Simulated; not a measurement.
Density of states of Ga2S3 (Imm2, a = 3.676 Å, b = 11.134 Å, c = 5.358 Å, α = 90.00°, β = 90.00°, γ = 90.00°), in states per eV and primitive cell, averaged over bins of 0.3 eV. Theory: DFT r2SCAN, scalar-relativistic, plane waves, PAW.

Settings: cutoff 500 eV, Γ-centred mesh 10×10×10 on the computed 5-atom cell, Gaussian smearing of 0.02 eV; no spin polarisation.

The cell is relaxed at this level. The states (both spins) are summed by tetrahedra on a 15×15×15 mesh at the self-consistent density. Energies are bin centres; the table starts no lower than −8 eV and ends at 6 eV, or lower where the solved bands end.

The gap is 1.95 eV at this level, with the zero inside it.

```
E − E_F (eV) total S 3p Ga 4p Ga 4s S 3s
       -7.90   2.77  1.39   0.21   0.94  0.19
       -7.60   1.48  0.76   0.11   0.46  0.13
       -7.30   0.79  0.41   0.06   0.23  0.08
       -7.00   0.93  0.49   0.07   0.25  0.11
       -6.70   1.38  0.74   0.13   0.31  0.16
       -6.40   0.91  0.52   0.11   0.18  0.09
       -6.10   0.65  0.38   0.09   0.11  0.06
       -5.80   1.75  1.15   0.49   0.04  0.04
       -5.50   3.10  2.10   0.86   0.05  0.05
       -5.20   3.15  2.19   0.80   0.06  0.05
       -4.90   2.55  1.81   0.58   0.06  0.05
       -4.60   4.14  3.02   0.90   0.08  0.08
       -4.30   3.36  2.52   0.65   0.06  0.07
       -4.00   3.59  2.88   0.49   0.06  0.11
       -3.70   3.94  3.39   0.36   0.04  0.09
       -3.40   3.04  2.61   0.26   0.04  0.09
       -3.10   4.32  3.69   0.34   0.04  0.17
       -2.80   4.76  4.15   0.34   0.03  0.17
       -2.50   3.67  3.30   0.18   0.02  0.09
       -2.20   1.98  1.85   0.05   0.00  0.02
       -1.90   0.97  0.92   0.03   0.00  0.01
       -1.60   0.92  0.87   0.03   0.00  0.01
       -1.30   1.33  1.27   0.04   0.00  0.00
       -1.00   0.31  0.30   0.01   0.00  0.00
       -0.70   0.00  0.00   0.00   0.00  0.00
       -0.40   0.00  0.00   0.00   0.00  0.00
       -0.10   0.00  0.00   0.00   0.00  0.00
        0.20   0.00  0.00   0.00   0.00  0.00
        0.50   0.00  0.00   0.00   0.00  0.00
        0.80   0.00  0.00   0.00   0.00  0.00
        1.10   0.03  0.01   0.00   0.01  0.01
        1.40   0.33  0.09   0.04   0.13  0.05
        1.70   1.32  0.37   0.21   0.48  0.16
        2.00   4.36  1.33   0.80   1.43  0.37
        2.30   4.74  1.50   0.91   1.51  0.35
        2.60   3.10  0.95   0.75   0.84  0.21
        2.90   1.49  0.36   0.56   0.22  0.12
        3.20   1.66  0.35   0.76   0.13  0.15
```

The columns after the total are the main Löwdin projections on the occupied valence shells of the potentials; 1 other is left out. The rest of the total lies in those, in shells that are empty in the free atom, which aren't projected, and between the atoms.

Whether Ga2S3 exists in this form wasn't checked.

Time and hardware: 3 timed runs behind this (inputs of 4 to 32 atoms) took 41 s to 2.6 min of wall time each, on 1 to 10 threads of Intel Xeon Platinum 8259CL (Skylake/Cascade Lake), where recorded. Among them: r2SCAN single point, 2.6 min on one thread. Some hosts were shared, and the program was a development build.
